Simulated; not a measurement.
# BaH2: field gradients at two levels of theory

Cell: a Materials Project structure (computed, not necessarily an observed phase).

```cif
data_BaH2
_symmetry_space_group_name_H-M 'Pnma'
_symmetry_Int_Tables_number 62
_cell_length_a 6.8428
_cell_length_b 4.1783
_cell_length_c 7.8908
_cell_angle_alpha 90.000
_cell_angle_beta 90.000
_cell_angle_gamma 90.000
loop_
_atom_site_label
_atom_site_type_symbol
_atom_site_symmetry_multiplicity
_atom_site_Wyckoff_symbol
_atom_site_fract_x
_atom_site_fract_y
_atom_site_fract_z
Ba Ba 4 c 0.7605 0.2500 0.3871
H5 H 4 c 0.5282 0.2500 0.6808
H9 H 4 c 0.3549 0.7500 0.9284
```

One atom of each set is listed.

First run. Method: Kohn–Sham DFT, PBE, plane waves and PAW, scalar-relativistic, 420 eV cutoff, Γ-centred 4×7×4 k-points, Fermi–Dirac smearing 0.02 eV.

| site | V_zz (10²¹ V/m²) | η |
| --- | --- | --- |
| Ba | 5.09 | 0.88 |
| H5 | -0.027 | 0.34 |
| H9 | 0.057 | 0.52 |

Second run. The same atoms and settings, except that the gradients are read without the response of the frozen cores to their surroundings (frozen_core: stored), which the first run includes.

(1) Given the first result, estimate the second.

Answers

(1) 

```tsv
site	V_zz	η	change of V_zz
Ba	4.95	0.88	-0.14
H5	-0.027	0.34	0.00
H9	0.057	0.52	0.00
```

The largest change of V_zz is on Ba, from 5.09 to 4.95. In per cent, |V_zz| changes by -3 on Ba (all sites that start above 0.5).

Without spin–orbit coupling (the program notes it for Ba) the gradients can shift by some per cent, and by up to a factor of two, as the program warns.

Run times: of two timed runs behind this (inputs of 12 atoms), the shorter took 22 s of wall time and the longer 25 s, on one thread of Arm Neoverse V1. Launch command: `dft run input.yaml --threads 1 --pin off --max-ram 2560MiB --backend cpu --events-out ev --progress --plain --runs-dir out`. The hosts were shared, and the program was a development build.
